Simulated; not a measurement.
# LaSi (Cmcm): zero-pressure volume and bulk modulus with r²SCAN + D3(BJ)-ATM

The task here is to estimate one member of a computed series from the others.

Method: DFT r²SCAN + D3(BJ)-ATM, scalar-relativistic, plane waves, PAW.

1 further run of the same task is left out (set aside as unsound or not needed). Runs told in other sessions of the task aren't counted.

### The system as given

It takes space group Cmcm (No. 63, orthorhombic). Conventional cell: a = 4.584 Å, b = 13.510 Å, c = 6.647 Å, α = 90.00°, β = 90.00°, γ = 90.00°. Around La (site symmetry m2m) lie 6 Si at 3.17 to 3.23 Å. Around La (site symmetry m2m) lie 8 Si at 3.14 to 3.24 Å and 5 La at 3.60 to 3.79 Å. Si (site symmetry m) has 2 Si at 2.49 to 2.61 Å and 7 La at 3.14 to 3.24 Å in its first shell of neighbours.

Coordinates:

```
CELL_PARAMETERS angstrom
2.29218 -6.75486 0.00000
2.29218 6.75486 0.00000
0.00000 0.00000 6.64711
ATOMIC_POSITIONS crystal
La 0.27472 0.72528 0.25000
La 0.72528 0.27472 0.75000
La 0.55124 0.44876 0.25000
La 0.44876 0.55124 0.75000
Si 0.09136 0.90864 0.93722
Si 0.90864 0.09136 0.06278
Si 0.90864 0.09136 0.43722
Si 0.09136 0.90864 0.56278
```

At PBE, an earlier run found -0.28 GPa for this cell of 25.730 Å³/atom (6×6×4 mesh), a metal on this mesh.

Set-up of the first run:

File input.yaml:

```yaml
crystal:
  lattice:
    - [2.2921804215, -6.7548639021, 0.0]
    - [2.2921804215, 6.7548639021, 0.0]
    - [0.0, 0.0, 6.6471072746]
  atoms:
    - { symbol: La, position: [0.2747152202, 0.7252847798, 0.25] }
    - { symbol: La, position: [0.7252847798, 0.2747152202, 0.75] }
    - { symbol: La, position: [0.5512371562, 0.4487628438, 0.25] }
    - { symbol: La, position: [0.4487628438, 0.5512371562, 0.75] }
    - { symbol: Si, position: [0.0913623291, 0.9086376709, 0.93721785] }
    - { symbol: Si, position: [0.9086376709, 0.0913623291, 0.06278215] }
    - { symbol: Si, position: [0.9086376709, 0.0913623291, 0.43721785] }
    - { symbol: Si, position: [0.0913623291, 0.9086376709, 0.56278215] }
basis:
  ecutwfc: 500
  ecutrho_ratio: 4
kpoints:
  mp_grid: { grid: [6, 6, 4] }
hamiltonian:
  xc: r2scan
  dispersion: d3bjatm
scf:
  occupations: { method: gaussian, width: 0.05 }
output:
  forces: true
  stress: true
  eigenvalues: true
relax:
  f_tol: 0.02
  max_steps: 40
  cell: { stress_tol: 0.2, fix: [volume] }
```

On the command line:

```
$ dft run input.yaml --threads 8 --pin off --max-ram 12288MiB --backend cpu --events-out ev --progress --plain --runs-dir out
```

Among the steps run: At the given cell; Stepping to 25.599 Å³/atom; Stepping to 25.437 Å³/atom; Volume × 0.98 of the new zero; Volume × 1.02 of the new zero; Volume × 0.96 of the new zero; Volume × 1.04 of the new zero.

One table of the session follows, with a row left open; its other results are not shown here.

It belongs to the step «Energy and pressure against volume». 

| volume (Å³/atom) | energy (meV/atom) | pressure (GPa) |
| --- | --- | --- |
| 24.420 | 8.91 | 2.82 |
| 24.929 | 2.24 | 1.37 |
| 25.437 | 0.00 | 0.01 |
| 25.946 | ? | ? |
| 26.455 | 8.12 | -2.50 |

Q: Estimate the row for volume (Å³/atom) = 25.946 from the others.

Worked estimate for «energy (meV/atom)». A straight line through the neighbours (25.437, 0.00) and (26.455, 8.12) gives 0.00 + (8.12 − 0.00) × (25.946 − 25.437) / (26.455 − 25.437) = 4.06; a parabola fitted to 3 rows on both sides gives 1.96.

As computed: energy (meV/atom): 2.03; pressure (GPa): -1.30. In «energy (meV/atom)» the line misses by +2.03 and the parabola by -0.07.

Cost: 8 of the runs behind this (inputs of 8 atoms) needed 29 to 70 s of wall time each (median 58 s), on 8 threads of Intel Xeon at 2.5 GHz (Skylake/Cascade Lake). For example: PBE fixed-volume relaxation, 29 s. The hosts were shared, so the times are rough. The program was a development build.
